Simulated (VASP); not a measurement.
# Bi2Te3 (Tellurobismuthite) (R-3m) in VASP: settings compared, part 2 of 3

VASP 6.6.1. Earlier steps stand in the parts before.

### Step 3. Band structure, PBE

File INCAR:

```
ALGO = Fast
EDIFF = 1E-6
ENCUT = 520
GGA = PE
ISIF = 2
ISMEAR = 0
KPAR = 2
LASPH = T
LCHARG = F
LREAL = F
LWAVE = F
NELM = 80
PREC = Accurate
SIGMA = 0.03
```

File KPOINTS:

```
k-points
0
Gamma
  7 7 7
```

File POSCAR:

```
Bi2Te3                                  
1.0
    2.1913939420      1.2652018823     10.0838518317
   -2.1913939420      1.2652018823     10.0838518317
    0.0000000000     -2.5304037647     10.0838518317
  Bi              Te            
     2     3
Direct
     0.3999745827345507    0.3999745827345507    0.3999745827345507
     0.6000254172654493    0.6000254172654493    0.6000254172654493
     0.0000000000000000    0.0000000000000000    0.0000000000000000
     0.2096369416903485    0.2096369416903485    0.2096369416903485
     0.7903630583096515    0.7903630583096515    0.7903630583096515
```

File KPOINTS_OPT:

```
explicit points
213
Reciprocal
 0.0000000000  0.0000000000  0.0000000000 1
 0.0357142857  0.0000000000  0.0000000000 1
 0.0714285714  0.0000000000  0.0000000000 1
 0.1071428571  0.0000000000  0.0000000000 1
 0.1428571429  0.0000000000  0.0000000000 1
 0.1785714286  0.0000000000  0.0000000000 1
[... 205 lines left out ...]
 0.8796186700  0.3951312600  0.3951312600 1
 0.7663645400  0.2818771300  0.2818771300 1
```

Potentials or basis: VASP PAW PBE potentials, release 64 (Bi_d, Te).

Launch:

```bash
cat potpaw_PBE.64/Bi_d/POTCAR potpaw_PBE.64/Te/POTCAR > POTCAR
mpirun -np 2 vasp_std > vasp.out
```

OUTCAR:

```text
EDIFF = 1E-6
   ENCUT = 520
   GGA = PE
   ISIF = 2
   ISMEAR = 0
   LASPH = T
   LREAL = F
   NELM = 80
   PREC = Accurate

 ion  position               nearest neighbor table
   1  0.400  0.400  0.400-   5 3.06   5 3.06   5 3.06   3 3.24   3 3.24   3 3.24
   2  0.600  0.600  0.600-   4 3.06   4 3.06   4 3.06   3 3.24   3 3.24   3 3.24
   3  0.000  0.000  0.000-   2 3.24   2 3.24   1 3.24   1 3.24   2 3.24   1 3.24
   4  0.210  0.210  0.210-   2 3.06   2 3.06   2 3.06   5 3.63   5 3.63   5 3.63
   5  0.790  0.790  0.790-   1 3.06   1 3.06   1 3.06   4 3.63   4 3.63   4 3.63

  LATTYP: Found a trigonal (rhomboedric) cell.
 ALAT       =    10.3964903201
 COS(alpha) =     0.9111418224

  Lattice vectors:

 A1 = (   2.1913939420,   1.2652018823,  10.0838518317)
 A2 = (  -2.1913939420,   1.2652018823,  10.0838518317)
 A3 = (   0.0000000000,  -2.5304037647,  10.0838518317)

Analysis of symmetry for initial positions (statically):
=====================================================================
 Subroutine PRICEL returns:
 Original cell was already a primitive cell.

 Routine SETGRP: Setting up the symmetry group for a
 trigonal (rhombohedral) supercell.

 Subroutine GETGRP returns: Found 12 space group operations
 (whereof 12 operations were pure point group operations)
 out of a pool of 12 trial point group operations.

The static configuration has the point symmetry D_3d.

Analysis of symmetry for dynamics (positions and initial velocities):
=====================================================================
 Subroutine PRICEL returns:
 Original cell was already a primitive cell.

 Routine SETGRP: Setting up the symmetry group for a
 trigonal (rhombohedral) supercell.

 Subroutine GETGRP returns: Found 12 space group operations
 (whereof 12 operations were pure point group operations)
 out of a pool of 12 trial point group operations.

The dynamic configuration has the point symmetry D_3d.

[... 120 lines left out ...]
   EFERMI_NEDOS =   21; number of points for ismear=-14 and -15
   IALGO  =     68    algorithm
   IMIX   =      4    mixing-type and parameters
     AMIX     =   0.40;   BMIX     =  1.00
     AMIX_MAG =   1.60;   BMIX_MAG =  1.00
  volume/ion in A,a.u.               =      33.55       226.40
  Fermi-wavevector in a.u.,A,eV,Ry     =   1.078788  2.038613 15.834222  1.163783
  Thomas-Fermi vector in A             =   2.214735
   LORBIT       =      0    0 simple, 1 ext, 2 COOP (PROOUT), +10 PAW based schemes
   GGA     = PE    functional components
   LHFCALC =     F    Hartree Fock is set to
   AEXX    =    0.0000 exact exchange contribution
   IVDW    =     0    specifies the selected vdW correction
   LEPSILON=     F    determine dielectric tensor
   LRPA    =     F    only Hartree local field effects (RPA)
 non-spin polarized calculation
 RMM-DIIS sequential band-by-band and
 Gauss-broadening in eV      SIGMA  =   0.03
  energy-cutoff  :      520.00
  volume of cell :      167.75
 maximum number of plane-waves:      4531
 NGX is ok and might be reduce to    80
   NGX = 39   NGY = 39   NGZ = 39

 number of electron      48.0000007 magnetization

 Free energy of the ion-electron system (eV)
  ---------------------------------------------------
  ext. energy  EPLUGINS =         0.00000000
  ---------------------------------------------------
  free energy    TOTEN  =       -18.31356689 eV

  energy without entropy =      -18.31356689  energy(sigma->0) =      -18.31356689

 E-fermi :   6.4640     XC(G=0):  -9.3703

 val. band max:        6.3373075913   @ k =   0.0000   0.0000   0.0000
 cond. band min:       6.5885061270   @ k =   0.0000   0.0000   0.0000
 fundamental gap:      0.2511985357
 Fermi energy:         6.4639531777

 k-point     1 :       0.0000    0.0000    0.0000
  band No.  band energies     occupation
      1     -16.8820      2.00000
      2     -16.8820      2.00000
      3     -16.8804      2.00000
      4     -16.8804      2.00000
      5     -16.8734      2.00000
      6     -16.8720      2.00000
[... 733 lines left out ...]
     27       8.1852      0.00000
     28       8.6641      0.00000

 [... further k-points ...]
[... 5 lines left out ...]
  --------------------------------------------------------------------------------------
  -------------------------------------------------------------------------------------
  Total        2.5727907      2.5727907      2.6742427      0.0000000     -0.0000000     -0.0000000
  in kB       24.5729356     24.5729356     25.5419127      0.0000000     -0.0000000     -0.0000000
  external PRESSURE =      24.8959280 kB  Pullay stress =       0.0000000 kB

 VOLUME and BASIS-vectors are now :
 -----------------------------------------------------------------------------
  energy-cutoff  :      520.00
  volume of cell :      167.75
      direct lattice vectors                 reciprocal lattice vectors
     2.191393942  1.265201882 10.083851832     0.228165274  0.131731283  0.033056151
    -2.191393942  1.265201882 10.083851832    -0.228165274  0.131731283  0.033056151
     0.000000000 -2.530403765 10.083851832     0.000000000 -0.263462565  0.033056151

 POSITION                                       TOTAL-FORCE (eV/Angst)
 -----------------------------------------------------------------------------------
      0.00000     -0.00000     12.09985         0.000000      0.000000     -0.010899
      0.00000     -0.00000     18.15170         0.000000     -0.000000      0.010899
      0.00000      0.00000      0.00000         0.000000     -0.000000      0.000000
      0.00000     -0.00000      6.34184         0.000000      0.000000     -0.068659
      0.00000     -0.00000     23.90971         0.000000     -0.000000      0.068659
 -----------------------------------------------------------------------------------
    total drift:                                0.000000      0.000000      0.000000

  FREE ENERGIE OF THE ION-ELECTRON SYSTEM (eV)
  ---------------------------------------------------
  free  energy   TOTEN  =       -18.3135668903 eV

  energy  without entropy=      -18.3135668903  energy(sigma->0) =      -18.31356689
```

OSZICAR:

```text
N       E                     dE             d eps       ncg     rms          rms(c)
DAV:   1     0.442775343615E+03    0.44278E+03   -0.22001E+04  2472   0.166E+03
DAV:   2     0.319984281573E+02   -0.41078E+03   -0.40027E+03  2592   0.416E+02
DAV:   3    -0.160621115603E+02   -0.48061E+02   -0.45502E+02  3152   0.151E+02
DAV:   4    -0.184552591123E+02   -0.23931E+01   -0.23531E+01  2884   0.328E+01
DAV:   5    -0.185718039215E+02   -0.11654E+00   -0.11627E+00  3616   0.749E+00    0.782E+00
RMM:   6    -0.182996962337E+02    0.27211E+00   -0.67805E-01  2791   0.383E+00    0.486E+00
RMM:   7    -0.183204560382E+02   -0.20760E-01   -0.40981E-01  3056   0.222E+00    0.129E+00
RMM:   8    -0.183127465612E+02    0.77095E-02   -0.40740E-02  3112   0.178E+00    0.342E-01
RMM:   9    -0.183133356565E+02   -0.58910E-03   -0.14016E-02  3713   0.651E-01    0.135E-01
RMM:  10    -0.183135522854E+02   -0.21663E-03   -0.22175E-03  4085   0.259E-01    0.611E-02
[... 43 further cycles ...]
DAV:  10    -0.138541104707E+05   -0.38431E-06     1728
       N       E                     dE             ncg
DAV:   1     0.151982296844E+05   -0.44085E+05     2072
DAV:   2    -0.117483744516E+03   -0.15316E+05     2268
DAV:   3    -0.179644933780E+04   -0.16790E+04     2536
DAV:   4    -0.187090955968E+04   -0.74460E+02     2396
DAV:   5    -0.187463441712E+04   -0.37249E+01     2896
DAV:   6    -0.187469921587E+04   -0.64799E-01     2696
DAV:   7    -0.187470101150E+04   -0.17956E-02     2908
DAV:   8    -0.187470104195E+04   -0.30441E-04     2408
DAV:   9    -0.187470104290E+04   -0.95318E-06     1400
```

stdout:

```text
POSCAR found type information on POSCAR BiTe
 POSCAR found :  2 types and       5 ions
 scaLAPACK will be used
 LDA part: xc-table for (Slater+PW92), standard interpolation
 POSCAR, INCAR and KPOINTS ok, starting setup
 FFT: planning ... GRIDC
 FFT: planning ... GRID_SOFT
 FFT: planning ... GRID
 WAVECAR not read
 entering main loop
 Start KPOINTS_OPT (optional k-point list driver)
k-point batch [1-44\213]
k-point batch [45-88\213]
k-point batch [89-132\213]
k-point batch [133-176\213]
k-point batch [177-213\213]
```

It took 25 min on 2 MPI ranks of Intel Xeon 6975P-C (Granite Rapids), shared host; peak memory 1 GiB.

What came out:

| Property | Result |
| --- | --- |
| Free energy | -18.3136 eV |
| Pressure | 2.5 GPa |
| Largest force | 0.069 eV/Å |
| Band gap on the k mesh | 0.25 eV, direct |
| Band gap along the path | 0.25 eV, direct |

Forces on the atoms (eV/Å):
```
Bi   0.000  0.000 -0.011
Bi   0.000  0.000  0.011
Te   0.000  0.000  0.000
Te   0.000  0.000 -0.069
Te   0.000  0.000  0.069
```

Levels at the corners of the path, in eV from the valence-band top:
```csv
point,band 22,band 23,band 24,band 25,band 26,band 27
Γ,-0.91,-0.91,0.00,0.25,0.62,0.62
L,-2.42,-0.94,-0.51,0.57,1.06,2.78
L,-2.42,-0.94,-0.51,0.57,1.06,2.78
B1,-1.96,-0.97,-0.76,1.25,1.48,2.57
B,-1.96,-0.97,-0.76,1.25,1.48,2.57
Z,-1.21,-1.21,-0.42,0.80,1.12,1.12
Z,-1.21,-1.21,-0.42,0.80,1.12,1.12
Γ,-0.91,-0.91,0.00,0.25,0.62,0.62
Γ,-0.91,-0.91,0.00,0.25,0.62,0.62
X,-1.63,-1.39,-0.64,1.12,2.05,2.10
Q,-1.63,-1.39,-0.64,1.12,2.05,2.10
F,-1.82,-1.59,-0.93,0.90,1.50,2.08
F,-1.82,-1.59,-0.93,0.90,1.50,2.08
P1,-1.39,-1.33,-1.22,1.23,1.30,1.71
P1,-1.39,-1.33,-1.22,1.23,1.30,1.71
Z,-1.21,-1.21,-0.42,0.80,1.12,1.12
L,-2.42,-0.94,-0.51,0.57,1.06,2.78
P,-1.39,-1.33,-1.22,1.23,1.30,1.71
```

Caveat: spin-orbit coupling is left out, which as a rule narrows the gap of such compounds by several tenths of an eV.

(Continued in part 3 of 3.)
